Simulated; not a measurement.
## VPbClO3: ³⁷Cl nuclear quadrupole resonance

Cell: a Materials Project structure (computed, not necessarily an observed phase), taken as it stands.

Space group Pnma (No. 62); a = 10.5704, b = 5.3593, c = 7.3125 Å.

```
site  Wyckoff  site symmetry       x       y       z
   V       4c            .m.  0.5280  0.7500  0.9330
  Pb       4c            .m.  0.6576  0.7500  0.3894
  Cl       4c            .m.  0.6052  0.2500  0.5505
 O13       8d              1  0.9150  0.0080  0.6128
 O14       4c            .m.  0.3651  0.2500  0.2303
```

One atom of each set is listed.

Computed with an electronic-structure code: DFT, PBE, plane waves and PAW, scalar-relativistic, 420 eV cutoff, Γ-centred 2×4×3 k-points, Fermi–Dirac smearing 0.02 eV.

³⁷Cl: I = 3/2, Q = -63.93 mb (year-2017 value). Static lattice, zero field.

Question: Predict the zero-field ³⁷Cl lines of each site.

Answer: For I = 3/2 there is one line, ν = (|C_Q|/2)(1 + η²/3)^½.

```json
{"site": "Cl", "atoms": "4", "V_zz (10²¹ V/m²)": "-5.39", "C_Q (MHz)": "8.33", "η": "0.62", "line frequencies (MHz)": "4.42"}
```

Question: And for 35Cl (I = 3/2, Q = -81.12 mb) on Cl?

Answer: C_Q scales with Q to 10.6 MHz, with lines at 5.61 MHz.

The largest force is 1.1 eV/Å, so the atoms aren't at the calculated equilibrium and relaxing them would move these values. Without spin–orbit coupling the gradients at and beside Pb can be off by some per cent, at some sites by more.

Time and hardware: the run behind this (24 atoms in its input) needed 45 s of wall time on one thread of Intel Xeon Platinum 8488C (Sapphire Rapids), with a peak memory of 1.1 GiB. Launch command: `dft run input.yaml --threads 1 --pin off --max-ram 2560MiB --backend cpu --events-out ev --progress --plain --runs-dir out`. The host was shared, and the program was a development build.
